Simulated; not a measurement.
## Trends in the caesium chloride type: octet compounds

All numbers below come from DFT PBE, scalar-relativistic, plane waves, PAW. Settings: cutoff 420 eV, Γ-centred meshes spaced at most about 0.3 Å⁻¹ (2π included), Gaussian smearing. No spin polarisation.

Energies over the elements count from the elements' standard structures at the same level (F₂ as a molecule), with no fitted energy shifts. The references include crystalline Br.

All take the caesium chloride type, Pm-3m (No. 221), relaxed alike; it needn't be the stable form of each. The radius is the covalent radius averaged over the atoms; ΔX is the difference between the highest and lowest Pauling electronegativity.

```tsv
compound	source	radius (Å)	ΔX	a (Å)	V (Å³/atom)	shortest distance (Å)	gap on mesh (eV)	ΔE_f (eV/atom)	over the lowest form computed (meV/atom)	forms computed
KF	Materials Project	1.300	3.16	3.259	17.31	2.82	6.27	-2.61	103	8
CaSe	invented	1.480	1.55	?	?	?	?	?	?	?
BaS	invented	1.600	1.69	3.841	28.33	3.33	1.57	-1.92	210	7
KBr	Materials Project	1.615	2.14	4.039	32.94	3.50	3.87	-1.70	73	8
RbBr	Materials Project	1.700	2.14	4.195	36.92	3.63	3.92	-1.71	55	6
```

**Question.** Fit the lattice constant a against the radius and estimate it for CaSe.

**Answer.** Over the 4 rows the mean radius is 1.55375 Å and the mean lattice constant a is 3.8335 Å. The sums of products of deviations are S_xx = 0.09167 and S_xy = 0.2116, so the slope is 0.2116/0.09167 = 2.308 (r = 0.99, rms misfit 0.061 Å). At 1.480 Å the line gives 3.8335 + (2.308) × (1.480 − 1.55375) = 3.663 Å. The computed value is 3.650 Å, so the line is off by +0.013 Å, less than the largest miss among the fitted rows (0.099 Å). Series like this were kept mostly where the rows, the open one included, follow a line; many others don't.

The computed row in full:

| compound | source | radius (Å) | ΔX | a (Å) | V (Å³/atom) | shortest distance (Å) | gap on mesh (eV) | ΔE_f (eV/atom) | over the lowest form computed (meV/atom) | forms computed |
| --- | --- | --- | --- | --- | --- | --- | --- | --- | --- | --- |
| CaSe | invented | 1.480 | 1.55 | 3.650 | 24.32 | 3.16 | 0.79 | -1.69 | 343 | 5 |

The lowest form of CaSe computed here is another one, rock salt type, Fm-3m (COD), 0.34 eV/atom lower.

Kohn–Sham gaps at this level usually fall short of measured ones. The reference forms of Br, S and Se are held partly by dispersion forces, which this level lacks. Cells held in a type by symmetry can be saddle points. Some structure types and database cells were kept out of the candidates from the start, so a known form may be missing.
